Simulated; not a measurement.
The system is EuGe3Ir.

```xyz
5
Lattice="-2.2362 2.2362 5.0674 2.2362 -2.2362 5.0674 2.2362 2.2362 -5.0674" Properties=species:S:1:pos:R:3 pbc="T T T"
Ir    0.0000    0.0000    3.5240
Eu    0.0000    0.0000    0.0036
Ge    0.0000    0.0000    5.9226
Ge    0.0000    2.2362    2.4838
Ge    2.2362    0.0000    2.4838
```

The cell is a database's computed one.

* Program: an electronic-structure code
* Task: relaxation of cell and atoms
* Functional: RPBE
* Dispersion: D4
* Potentials or basis: built-in PAW
* Cutoff: 420 eV (not typed: the program's choice for these potentials)
* k mesh: 8 × 8 × 8
* Occupations: fermi-dirac, width 0.05 eV
* Spin: collinear spin, ferromagnetic start
* Starting moments: [0.6, 7.0, 0.0, 0.0, 0.0] μB

At the start: volume 20.27 Å³/atom.

Task: How do energy, volume and symmetry change on relaxing?

Result: It ends after 5 steps and the volume is 19.35 Å³/atom (-4.5 %); space group I4mm (No. 107, to 0.05 Å); moment 6.72 μB per cell.

Step by step:
```csv
step,energy change (eV),largest force (eV/Å),volume (Å³)
1,0.0000,0.1933,101.36
2,-0.0606,0.1114,95.11
3,-0.0701,0.0170,96.92
4,-0.0703,0.0019,96.77
5,-0.0685,0.0018,96.77
```

Final structure:
```cif
data_structure
_symmetry_space_group_name_H-M 'P 1'
_symmetry_Int_Tables_number 1
_cell_length_a 5.9017
_cell_length_b 5.9017
_cell_length_c 5.9017
_cell_angle_alpha 136.319
_cell_angle_beta 136.319
_cell_angle_gamma 63.488
_cell_volume 96.77
loop_
_atom_site_label
_atom_site_type_symbol
_atom_site_fract_x
_atom_site_fract_y
_atom_site_fract_z
_atom_site_occupancy
Ir1 Ir 0.35006 0.35006 0.00000 1
Eu1 Eu 0.00059 0.00059 0.00000 1
Ge1 Ge 0.58741 0.58741 0.00000 1
Ge2 Ge 0.74227 0.24227 0.50000 1
Ge3 Ge 0.24227 0.74227 0.50000 1
```

Caveat: the plane-wave basis is chosen anew once the cell has moved, so the energies of steps on either side of that aren't comparable; without U or exact exchange the f levels are misplaced, which can close gaps and shift moments and volumes; the PAW data sets come from PBE, with cores solved anew for the run's functional, which leaves a small shift of forces and pressure.

The RPBE+D4 cell relaxation behind this (5 atoms in its input) took 2.3 min of wall time on 2 threads of Intel Xeon Platinum 8488C (Sapphire Rapids), with a peak memory of 0.79 GiB. Command: `dft run input.yaml --threads 2 --pin off --max-ram 5632MiB --backend cpu --events-out ev --progress --plain --runs-dir out`. The host was shared with other jobs. The program was a development build.
